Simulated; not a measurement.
# CdSe (Fm-3m) in the unnamed code: settings compared

One crystal, CdSe, is run at these levels: HSE06+D4, r2SCAN50; tasks: single point, electron localisation function.

Everything below comes from runs of the unnamed code. Logs are shortened: lines on timing, memory, paths and dates and some standing lists are left out, and cuts for length are marked.

### Step 1. The undisturbed crystal

Symmetry: Fm-3m, No. 225, cubic system. Conventional cell: a = 5.748 Å, b = 5.748 Å, c = 5.748 Å, α = 90.00°, β = 90.00°, γ = 90.00°. Cd (site symmetry m-3m) is surrounded by 6 Se at 2.87 Å. Around Se (site symmetry m-3m) lie 6 Cd at 2.87 Å.

Measurements of this composition are mostly on another form, of space group No. 186.

### Step 2. Single point, HSE06+D4 (volume scaled by 0.96)

The input, input.yaml:

```yaml
crystal:
  lattice: { a: 5.67023194, b: 5.67023194, c: 5.67023194, alpha: 90.0, beta: 90.0, gamma: 90.0 }
  space_group: 225
  reduce_to_primitive: true
  atoms:
    - { symbol: Cd, wyckoff: "4a", position: [0.0, 0.0, 0.0] }
    - { symbol: Se, wyckoff: "4b", position: [0.5, 0.0, 0.0] }
hamiltonian:
  xc: hse06
  pseudopotentials: { kind: paw, source: dft }
  dispersion: d4
kpoints:
  mp_grid: { grid: [5, 5, 5] }
scf:
  occupations: { method: gaussian, width: 0.02 }
output:
  forces: true
  stress: true
  eigenvalues: true
  write_density: true
  write_potential: true
  elf: true
  volumetric_format: npy
```

Potentials or basis: unnamed-code PAW earlier set.

Launch:

```bash
$ dft run input.yaml --threads 1 --pin off --max-ram 2560MiB --backend cpu --events-out ev --progress --plain --runs-dir out
```

The log of the run:

```text
Warning: output.stress: scf.convergence.dr2_threshold = 1e-7 eV (the SCF's general default) is looser than the 2e-10 eV advised for a printed stress (1e-10 eV for each atom of the cell: 2). What an SCF threshold leaves in a stress goes as its square root, and in the free energy as the threshold itself, and one threshold admits the most on a small cell: of the crystals measured, under no hybrid functional and no lock of the moments, on runs that ended without the residual-converged pass, on stresses that held no estimate of that error, the worst erred by over 100 MPa in a component at 1e-7 eV an atom and by under 5 at 1e-10. Set scf.convergence.dr2_threshold to 2e-10 eV or tighter. The threshold is an SCF's pass mark: one that does not reach it within its budget of iterations ends unconverged, or closes short of it on a stop that the run arms, and scf.convergence.dr2_threshold's page says what that costs each kind of run
Warning: output.stress: scf.exx.energy_threshold = 1e-6 eV is looser than the 2e-8 eV advised for a stress under a hybrid functional (1e-8 eV for each atom of the cell: 2). Every SCF of the exchange loop can meet its threshold on dr2 while the loop round them stops early: no threshold on dr2 bounds what that leaves in the stress. Set scf.exx.energy_threshold to 2e-8 eV or tighter. The threshold is the loop's pass mark: a loop that does not reach it within its budget of cycles ends unconverged, and scf.exx.energy_threshold's page has the law
Warning: RAYON_NUM_THREADS=1 ignored (pool sized by the plan → 1); use --threads N
crystal.space_group: 225 is read as Fm-3m: the typed cell holds Cd4Se4 (Cd 4a, Se 4b). Least distances (Å): Cd–Cd 4.009, Cd–Se 2.835, Se–Se 4.009
crystal.space_group generates its sites in this order, which a site index counts, at these fractional coordinates of the primitive cell where crystal.reduce_to_primitive is true, and else of the cell that is read (crystal.supercell repeats the list replica by replica, and crystal.defects acts on that): 0: Cd [0.000000, 0.000000, 0.000000]; 1: Se [0.500000, 0.500000, 0.500000];
Engine: dft, x86_64-unknown-linux-gnu
Pseudopotentials: kind: paw
Pseudopotential: Cd, paw, valence charge 20, recommended cutoff 520 eV (normal), Cd.paw
Pseudopotential: Se, paw, valence charge 16, recommended cutoff 580 eV (normal), Se.paw
Functional definition: HSE06
  parameter a = 0.25
  parameter omega = 0.11/bohr
  exchange = pbe_x - a*pbe_x_sr(omega) + a*exact_x_sr(omega)
  correlation = pbe_c
Crystal: 2 atoms, lattice volume = 45.577 Å³
Basis set: ecut = 580 eV, 1459 PW (Γ), exchange–correlation on 64×64×64 points (8 copies of the dense FFT grid, shifted against one another)
Bands: 22, of which v1, the nominal top of the filled ones, is band 18 counted from 1 (17 counted from 0)
Symmetry: 48 space group operations
Space group: Fm-3m (ITA 225), of the structure as read, at distance tolerance 3.6e-5 Å
k-points: 10 of 125
Non-local potential: Cd, projectors of the file, l = 0: 3, l = 1: 3, l = 2: 2, l = 3: 2
Non-local potential: Se, projectors of the file, l = 0: 2, l = 1: 2, l = 2: 3, l = 3: 1
PAW form: soft (Blöchl's): semilocal exchange-correlation on the pseudo side does not see the compensation charge
PAW frozen core: Cd, regenerated for the run's functional, and the local potential with it (the file was generated under x = pbe(κ = 0.804, μ = 0.2195149727645171), c = pbe(β = 0.06672455060314922))
PAW frozen core: Se, regenerated for the run's functional, and the local potential with it (the file was generated under x = pbe(κ = 0.804, μ = 0.2195149727645171), c = pbe(β = 0.06672455060314922))
PAW one-centre angular grid: Cd, 590 points (default); XC on 64 Gauss nodes
PAW one-centre angular grid: Se, 590 points (default); XC on 64 Gauss nodes
Initial density: superposition of atomic densities (chi_scale 0.1, normalization cell, long waves kept (reshape's long-wave potential 0.00 eV rms))
Initial wavefunctions: pseudopotential atomic-orbital guess
Functional: x = pbe(κ = 0.804, μ = 0.2195149727645171), c = pbe(β = 0.06672455060314922), warm-up for x = pbe(κ = 0.804, μ = 0.2195149727645171) + 0.25 (exact − pbe) at short range (hse, ω = 0.20786987370883472 Å⁻¹), c = pbe(β = 0.06672455060314922); HSE06 as pw.x's `hse` composes it (authors' and Libxc's form: `xc: wpbeh`)
SCF iter   1: F=—  HF=-13727.325430 eV  |F-HF|=—  |Δ(HF+E_count)|=         —  Δρ=6.51e-2  dr2=1.86e0  ethr=1.00e-1  ⟨swp⟩=7.2  Hψ=622  notcnv=0
preconditioner: auto → none  [insulator: Δε(μ)=0.121 eV  Ē_g=13.103 eV  σ=0.020 eV  W_gap=0.58  n_scr=14 (ndim 8)  ℏωp=23.3 eV  f_vac=0.012  D(μ)=5.30/eV (n_scr^D=64)]
SCF iter   2: F=—  HF=-13726.820912 eV  |F-HF|=—  |Δ(HF+E_count)|=   5.05e-1  Δρ=3.05e-2  dr2=3.64e-1  ethr=5.16e-3  ⟨swp⟩=3.6  Hψ=608  notcnv=0  defer=3
iter 3 solved again at ethr=8.61e-5 eV; its pass at ethr=1.01e-3 eV (dr2=3.10e-2 eV) is discarded
SCF iter   3: F=—  HF=-13726.711311 eV  |F-HF|=—  |Δ(HF+E_count)|=   1.10e-1  Δρ=1.19e-2  dr2=3.08e-2  ethr=8.61e-5  ⟨swp⟩=2.3  Hψ=1006  notcnv=0  defer=1
SCF iter   4: F=—  HF=-13726.708335 eV  |F-HF|=—  |Δ(HF+E_count)|=   2.98e-3  Δρ=4.31e-3  dr2=1.42e-2  ethr=8.56e-5  ⟨swp⟩=3.2  Hψ=513  notcnv=0
SCF iter   5: F=—  HF=-13726.706193 eV  |F-HF|=—  |Δ(HF+E_count)|=   2.14e-3  Δρ=8.19e-4  dr2=4.66e-4  ethr=3.95e-5  ⟨swp⟩=2.4  Hψ=445  notcnv=0
SCF iter   6: F=—  HF=-13726.706103 eV  |F-HF|=—  |Δ(HF+E_count)|=   9.01e-5  Δρ=2.53e-4  dr2=1.31e-5  ethr=1.30e-6  ⟨swp⟩=3.3  Hψ=522  notcnv=0
SCF iter   7: F=—  HF=-13726.706103 eV  |F-HF|=—  |Δ(HF+E_count)|=   5.03e-7  Δρ=1.04e-4  dr2=1.93e-6  ethr=3.65e-8  ⟨swp⟩=3.4  Hψ=510  notcnv=0
SCF iter   8: F=—  HF=-13726.706103 eV  |F-HF|=—  |Δ(HF+E_count)|=   2.03e-8  Δρ=1.85e-5  dr2=5.92e-8  ethr=5.35e-9  ⟨swp⟩=3.0  Hψ=491  notcnv=0
SCF iter   9: F=—  HF=-13726.706103 eV  |F-HF|=—  |Δ(HF+E_count)|=   1.04e-8  Δρ=4.30e-6  dr2=4.44e-9  ethr=1.64e-10  ⟨swp⟩=4.0  Hψ=565  notcnv=0
SCF iter  10: F=—  HF=-13726.706103 eV  |F-HF|=—  |Δ(HF+E_count)|=   1.00e-9  Δρ=1.96e-6  dr2=3.14e-9  ethr=1.23e-11  ⟨swp⟩=3.0  Hψ=445  notcnv=0
SCF iter  11: F=-13726.706103 eV  HF=-13726.706103 eV  |F-HF|=4.27e-10  |Δ(HF+E_count)|=  6.18e-10  Δρ=8.33e-7  dr2=5.63e-10  ethr=8.73e-12  ⟨swp⟩=2.6  Hψ=411  notcnv=0
SCF 1 converged in 11 iterations: F = -13726.706103 eV  dr2 = 5.63e-10
Initial density: handed on by an earlier stage of this run
Initial wavefunctions: those handed on with the density
Functional: x = pbe(κ = 0.804, μ = 0.2195149727645171) + 0.25 (exact − pbe) at short range (hse, ω = 0.20786987370883472 Å⁻¹), c = pbe(β = 0.06672455060314922); HSE06 as pw.x's `hse` composes it (authors' and Libxc's form: `xc: wpbeh`)
Exchange kernel: α = 0.2500, screened, ω = 0.2079 Å⁻¹, Wigner–Seitz truncation, v(0) = 1044.1104 eV·Å³, q-mesh 5×5×5, nearest image of the exchange supercell L = 20.05 Å, pair-density grid 18×18×18, without the augmentation charges, whose exchange is taken in its separable form by FFT convolution over the k-point mesh (sized by the pseudopotential files, 27×27×27 at the most), smooth part of the exact exchange by density-matrix convolution
Frozen-core exchange: fock
iter 1 solved again at ethr=5.32e-5 eV; its pass at ethr=1.00e-1 eV (dr2=1.91e-2 eV) is discarded
SCF iter   1: F=—  HF=-13732.016527 eV  |F-HF|=—  |Δ(HF+E_count)|=         —  Δρ=7.68e-3  dr2=2.05e-2  ethr=5.32e-5  ⟨swp⟩=4.2  Hψ=1092  notcnv=0
preconditioner: auto → none  [insulator: Δε(μ)=0.843 eV  Ē_g=14.327 eV  σ=0.020 eV  W_gap=1.00  n_scr=14 (ndim 8)  ℏωp=23.3 eV  f_vac=0.029  D(μ)=0.00/eV (n_scr^D=0)]
SCF iter   2: F=—  HF=-13732.007429 eV  |F-HF|=—  |Δ(HF+E_count)|=   9.10e-3  Δρ=2.72e-3  dr2=2.38e-3  ethr=5.18e-5  ⟨swp⟩=3.0  Hψ=611  notcnv=0
SCF iter   3: F=—  HF=-13732.017895 eV  |F-HF|=—  |Δ(HF+E_count)|=   1.05e-2  Δρ=1.89e-3  dr2=9.74e-4  ethr=3.45e-6  ⟨swp⟩=3.6  Hψ=617  notcnv=0
SCF iter   4: F=—  HF=-13732.017709 eV  |F-HF|=—  |Δ(HF+E_count)|=   1.85e-4  Δρ=5.47e-4  dr2=9.08e-5  ethr=2.59e-6  ⟨swp⟩=3.0  Hψ=426  notcnv=0
SCF iter   5: F=—  HF=-13732.017881 eV  |F-HF|=—  |Δ(HF+E_count)|=   1.72e-4  Δρ=2.05e-4  dr2=1.52e-5  ethr=1.83e-7  ⟨swp⟩=3.1  Hψ=505  notcnv=0
SCF iter   6: F=-13732.017877 eV  HF=-13732.017877 eV  |F-HF|=5.09e-7  |Δ(HF+E_count)|=   3.73e-6  Δρ=4.16e-5  dr2=3.22e-6  ethr=3.50e-8  ⟨swp⟩=3.0  Hψ=491  notcnv=0
SCF 2 stopped early in 6 iterations: F = -13732.017877 eV  dr2 = 3.22e-6
hybrid outer 1: dexx = +1.261e-2 eV, tail = 2.87e-5 eV
Exchange kernel: α = 0.2500, screened, ω = 0.2079 Å⁻¹, Wigner–Seitz truncation, v(0) = 1044.1104 eV·Å³, q-mesh 5×5×5, nearest image of the exchange supercell L = 20.05 Å, pair-density grid 18×18×18, without the augmentation charges, whose exchange is taken in its separable form by FFT convolution over the k-point mesh (sized by the pseudopotential files, 27×27×27 at the most), smooth part of the exact exchange by density-matrix convolution
Frozen-core exchange: fock
SCF iter   1: F=—  HF=-13732.018168 eV  |F-HF|=—  |Δ(HF+E_count)|=         —  Δρ=6.75e-5  dr2=1.44e-6  ethr=3.98e-7  ⟨swp⟩=4.0  Hψ=512  notcnv=0
preconditioner: auto → none  [insulator: Δε(μ)=0.881 eV  Ē_g=14.293 eV  σ=0.020 eV  W_gap=1.00  n_scr=14 (ndim 8)  ℏωp=23.3 eV  f_vac=0.029  D(μ)=0.00/eV (n_scr^D=0)]
SCF iter   2: F=—  HF=-13732.018167 eV  |F-HF|=—  |Δ(HF+E_count)|=   4.77e-7  Δρ=1.78e-5  dr2=6.48e-8  ethr=2.98e-9  ⟨swp⟩=4.0  Hψ=621  notcnv=0
SCF iter   3: F=—  HF=-13732.018168 eV  |F-HF|=—  |Δ(HF+E_count)|=   2.91e-7  Δρ=7.47e-6  dr2=1.38e-8  ethr=6.55e-11  ⟨swp⟩=4.0  Hψ=700  notcnv=0
SCF iter   4: F=-13732.018168 eV  HF=-13732.018168 eV  |F-HF|=4.91e-10  |Δ(HF+E_count)|=   5.98e-9  Δρ=1.75e-6  dr2=8.30e-10  ethr=2.42e-11  ⟨swp⟩=3.0  Hψ=499  notcnv=0
SCF 3 converged in 4 iterations: F = -13732.018168 eV  dr2 = 8.30e-10
  Residual-converged pass: ⟨swp⟩=2.9  Hψ=409  notcnv=0  max |occ|·‖R‖ = 2.1e-6 eV (tolerance 2.4e-6 eV)  dr2=8.31e-10  dr2_onsite=5.26e-10  max |Δocc| = 5.8e-220
hybrid outer 2: dexx = +5.150e-7 eV, tail = 1.61e-8 eV, Δε = 6.70e-3 eV (about 1.74e-4 eV left of the loop's levels)
hybrid SCF converged: 2 outer / 10 inner (+11 warm-up), last move |dexx| = 5.15e-7 eV, tail = 1.61e-8 eV
Stability not checked: this state was not tested for a lower state beside it, because the functional holds exact exchange (a hybrid, or Hartree-Fock), whose exchange loop this test does not read (fock_operator; see scf.lower_state_search)
Free energy (F): -13732.018168 eV
Frozen-core exchange: fock
Harris-Foulkes:  -13732.018168 eV  (|F-HF|=4.91e-10)
Internal energy: -13732.018168 eV  (E = F + TS)
E sigma→0 (E₀):  -13732.018168 eV
Fermi energy:    10.997356 eV
--- Per-component energies (eV) ---
  E_band       = -874.942087
  E_kinetic    = 904.498822
  E_local      = -7231.840707  (includes V_loc(G=0)·N_el)
  E_nonlocal   = 965.031493
  E_hartree    = 2370.257087
  E_xc         = -299.377014
  E_vxc        = -309.729874  (∫ρ·V_xc dr)
  E_exx        = -156.641831  (= α·E_x^exact, valence–valence)
  E_paw        = -5576.937439  (= ΣΔE_a)
  E_vpaw       = 369.866908  (= ΣTr[D̂ρ^β])
  E_aug_tail   = -0.000185  (compensation charges beyond the density's cutoff)
  E_ewald      = -4704.578789
  E_disp       = -0.758952  (pairwise vdW)
  E_core_change = -1.670653  (= ΣΔE_core)
  E_smearing   = -0.000000  (= −TS)
  E_closure    = -0.000001  (closes the sum)
  Σ components = -13732.018168   (vs F -13732.018168, Δ=0.00e0)
--- Forces (eV/Å), atoms counted from 1 ---
  atom   1  Cd     0.00000000     0.00000000     0.00000000
  atom   2  Se     0.00000000    -0.00000000    -0.00000000
  max |Σ_I F_I| component: 4.93e-30 eV/Å
--- Stress (GPa, compression-positive) ---
       -1.786059      -0.000000      -0.000000
       -0.000000      -1.786059      -0.000000
       -0.000000      -0.000000      -1.786059
  P = ⅓ Tr σ = -1.7861 GPa (-17.861 kbar)
--- Band table (eV; the first three rows and the last of 10) ---
  k-point 0: bands = ["-96.6582", "-56.3917", "-56.3917", "-56.3917", "-39.8172", "-39.8172", "-39.8126", "-39.8126", "-39.8126", "-3.7530", "1.1602", "1.1602", "1.2014", "1.2014", "1.2014", "9.8630", "9.8630", "9.8630", "11.7172", "20.2054", "20.2054", "20.2054"]
  k-point 1: bands = ["-96.6582", "-56.3920", "-56.3918", "-56.3918", "-39.8172", "-39.8172", "-39.8125", "-39.8125", "-39.8125", "-3.4219", "1.0788", "1.0788", "1.1755", "1.2487", "1.2487", "7.4148", "10.0599", "10.0599", "13.9332", "18.2229", "18.9287", "18.9287"]
  k-point 2: bands = ["-96.6582", "-56.3924", "-56.3918", "-56.3918", "-39.8171", "-39.8171", "-39.8125", "-39.8125", "-39.8125", "-2.7604", "0.9459", "0.9459", "1.0846", "1.3333", "1.3333", "5.2981", "10.4302", "10.4302", "14.4488", "17.0295", "17.0295", "18.1050"]
  k-point 9: bands = ["-96.6582", "-56.3921", "-56.3920", "-56.3918", "-39.8171", "-39.8171", "-39.8125", "-39.8125", "-39.8124", "-2.7315", "1.0542", "1.1726", "1.2421", "1.3796", "1.6827", "6.2020", "7.4804", "8.4159", "14.2221", "17.3480", "18.3058", "20.1350"]
```

Wall time 36 s (1 thread of INTEL XEON PLATINUM 8581C at 2.30GHz (Emerald Rapids), shared host); peak memory 1.6 GiB.

What came out:

| Quantity | Value |
| --- | --- |
| Free energy | -13732.0182 eV |
| Pressure | -1.8 GPa |
| Band gap on the k mesh | 0.88 eV, indirect (least direct gap 1.85 eV) |

Levels at points of the mesh, in eV from the valence-band top:
| k point | band 14 | band 15 | band 16 | band 17 | band 18 | band 19 | band 20 | band 21 | band 22 |
| --- | --- | --- | --- | --- | --- | --- | --- | --- | --- |
| (0.00, 0.00, 0.00) | -9.36 | -9.36 | -0.69 | -0.69 | -0.69 | 1.16 | 9.65 | 9.65 | 9.65 |

Caveat: odd divisions of the mesh miss points on the zone boundary, where band edges often lie, so the gap on the mesh can be too wide; the PAW data sets come from PBE, with cores solved anew for the run's functional, which leaves a small shift of forces and pressure; the thresholds are loose for stress.

### Step 3. Electron localisation function, r2SCAN50 (volume scaled by 1.25)

The input, input.yaml:

```yaml
crystal:
  lattice: { a: 6.19175481, b: 6.19175481, c: 6.19175481, alpha: 90.0, beta: 90.0, gamma: 90.0 }
  space_group: 225
  reduce_to_primitive: true
  atoms:
    - { symbol: Cd, wyckoff: "4a", position: [0.0, 0.0, 0.0] }
    - { symbol: Se, wyckoff: "4b", position: [0.5, 0.0, 0.0] }
hamiltonian:
  xc: r2scan50
  pseudopotentials: { kind: paw }
kpoints:
  mp_grid: { grid: [4, 4, 4] }
scf:
  occupations: { method: methfessel_paxton, width: 0.025 }
output:
  forces: true
  stress: true
  eigenvalues: true
  write_density: true
  write_potential: true
  elf: true
  volumetric_format: npy
```

Potentials or basis: unnamed-code PAW.

Launch:

```bash
$ dft run input.yaml --threads 1 --pin off --max-ram 2560MiB --backend cpu --events-out ev --progress --plain --runs-dir out
```

The log of the run:

```text
Warning: output.stress: scf.convergence.dr2_threshold = 1e-7 eV (the SCF's general default) is looser than the 2e-10 eV advised for a printed stress (1e-10 eV for each atom of the cell: 2). What an SCF threshold leaves in a stress goes as its square root, and in the free energy as the threshold itself, and one threshold admits the most on a small cell: of the crystals measured, under no hybrid functional and no lock of the moments, on runs that ended without the residual-converged pass, on stresses that held no estimate of that error, the worst erred by over 100 MPa in a component at 1e-7 eV an atom and by under 5 at 1e-10. Set scf.convergence.dr2_threshold to 2e-10 eV or tighter. The threshold is an SCF's pass mark: one that does not reach it within its budget of iterations ends unconverged, or closes short of it on a stop that the run arms, and scf.convergence.dr2_threshold's page says what that costs each kind of run
Warning: output.stress: scf.exx.energy_threshold = 1e-6 eV is looser than the 2e-8 eV advised for a stress under a hybrid functional (1e-8 eV for each atom of the cell: 2). Every SCF of the exchange loop can meet its threshold on dr2 while the loop round them stops early: no threshold on dr2 bounds what that leaves in the stress. Set scf.exx.energy_threshold to 2e-8 eV or tighter. The threshold is the loop's pass mark: a loop that does not reach it within its budget of cycles ends unconverged, and scf.exx.energy_threshold's page has the law
Warning: RAYON_NUM_THREADS=1 ignored (pool sized by the plan → 1); use --threads N
crystal.space_group: 225 is read as Fm-3m: the typed cell holds Cd4Se4 (Cd 4a, Se 4b). Least distances (Å): Cd–Cd 4.378, Cd–Se 3.096, Se–Se 4.378
crystal.space_group generates its sites in this order, which a site index counts, at these fractional coordinates of the primitive cell where crystal.reduce_to_primitive is true, and else of the cell that is read (crystal.supercell repeats the list replica by replica, and crystal.defects acts on that): 0: Cd [0.000000, 0.000000, 0.000000]; 1: Se [0.500000, 0.500000, 0.500000];
[... 2 set-up lines as earlier in the session ...]
Pseudopotential: Cd, paw, valence charge 20, recommended cutoff 500 eV (meta_gga), Cd.paw
[... 107 lines left out ...]
  E_closure    = 0.000001  (closes the sum)
  Σ components = -13745.202052   (vs F -13745.202052, Δ=0.00e0)
--- Forces (eV/Å), atoms counted from 1 ---
  atom   1  Cd     0.00000000     0.00000000    -0.00000000
  atom   2  Se    -0.00000000     0.00000000    -0.00000000
  max |Σ_I F_I| component: 2.05e-29 eV/Å
--- Stress (GPa, compression-positive) ---
      -11.336717       0.000000      -0.000000
       -0.000000     -11.336717      -0.000000
       -0.000000      -0.000000     -11.336717
  P = ⅓ Tr σ = -11.3367 GPa (-113.367 kbar)
--- Band table (eV; the first three rows and the last of 8) ---
  k-point 0: bands = ["-108.8021", "-66.8439", "-66.8439", "-66.8439", "-49.1057", "-49.1057", "-49.1033", "-49.1033", "-49.1033", "-9.1520", "-6.0314", "-6.0314", "-5.9988", "-5.9988", "-5.9988", "4.6670", "4.6670", "4.6670", "7.4025", "16.7750", "16.7750", "16.7750"]
  k-point 1: bands = ["-108.8023", "-66.8438", "-66.8438", "-66.8438", "-49.1057", "-49.1057", "-49.1034", "-49.1034", "-49.1033", "-8.8473", "-6.0731", "-6.0731", "-6.0056", "-5.9719", "-5.9719", "1.9073", "4.7836", "4.7836", "10.1537", "14.2176", "14.8838", "14.8838"]
  k-point 2: bands = ["-108.8023", "-66.8439", "-66.8438", "-66.8438", "-49.1056", "-49.1056", "-49.1035", "-49.1035", "-49.1032", "-8.4878", "-6.1172", "-6.1172", "-6.0193", "-5.9423", "-5.9423", "0.4329", "4.9142", "4.9142", "11.0909", "13.4243", "13.5917", "13.5917"]
  k-point 7: bands = ["-108.8025", "-66.8437", "-66.8437", "-66.8436", "-49.1057", "-49.1055", "-49.1036", "-49.1034", "-49.1034", "-8.5945", "-6.0644", "-5.9848", "-5.9848", "-5.9193", "-5.6106", "2.3638", "2.3638", "2.6042", "10.3557", "13.9052", "15.3656", "15.3656"]
```

rho_z.tsv:

```text
# z_ang	rho[e/angstrom^3]
# format = dft-planar-average/11
# lattice	0.000000000	3.095877405	3.095877405
# lattice	3.095877405	0.000000000	3.095877405
# lattice	3.095877405	3.095877405	0.000000000
# sites	2
# site	48	0.000000000	0.000000000	0.000000000
# site	34	3.095877405	3.095877405	3.095877405
0.000000	1.260997e0
0.136820	1.201487e0
0.273639	1.040746e0
0.410459	8.235823e-1
0.547279	6.025694e-1
0.684099	4.189865e-1
0.820918	2.926061e-1
0.957738	2.227921e-1
1.094558	1.959876e-1
1.231378	1.981397e-1
1.368197	2.259908e-1
1.505017	2.887510e-1
1.641837	4.065285e-1
1.778657	6.004274e-1
1.915476	8.582149e-1
2.052296	1.098845e0
2.189116	1.199738e0
2.325936	1.098845e0
2.462755	8.582149e-1
2.599575	6.004274e-1
2.736395	4.065285e-1
2.873215	2.887510e-1
3.010034	2.259908e-1
3.146854	1.981397e-1
3.283674	1.959876e-1
3.420494	2.227921e-1
3.557313	2.926061e-1
3.694133	4.189865e-1
3.830953	6.025694e-1
3.967773	8.235823e-1
4.104592	1.040746e0
4.241412	1.201487e0
```

It took 23 s on 1 thread of INTEL XEON PLATINUM 8581C at 2.30GHz (Emerald Rapids), shared host; peak memory 1.1 GiB.

What came out:

* Free energy: -13745.2021 eV
* Pressure: -11.3 GPa
* Band gap on the k mesh: 2.49 eV, indirect (least direct gap 2.74 eV)

Levels at points of the mesh, in eV from the valence-band top:
```csv
k point,band 16,band 17,band 18,band 19,band 20,band 21
"(0.00, 0.00, 0.00)",-0.25,-0.25,-0.25,2.49,11.86,11.86
"(0.00, 0.00, -0.50)",-4.48,0.00,0.00,6.18,8.51,8.68
"(0.00, -0.50, -0.50)",-3.40,-1.52,-1.52,2.62,8.70,12.29
```

Caveat: the k mesh is coarse (spacing up to 0.44 Å⁻¹), so the values aren't converged, least of all with exact exchange; the PAW data sets come from PBE, with cores solved anew for the run's functional, which leaves a small shift of forces and pressure; the thresholds are loose for stress.
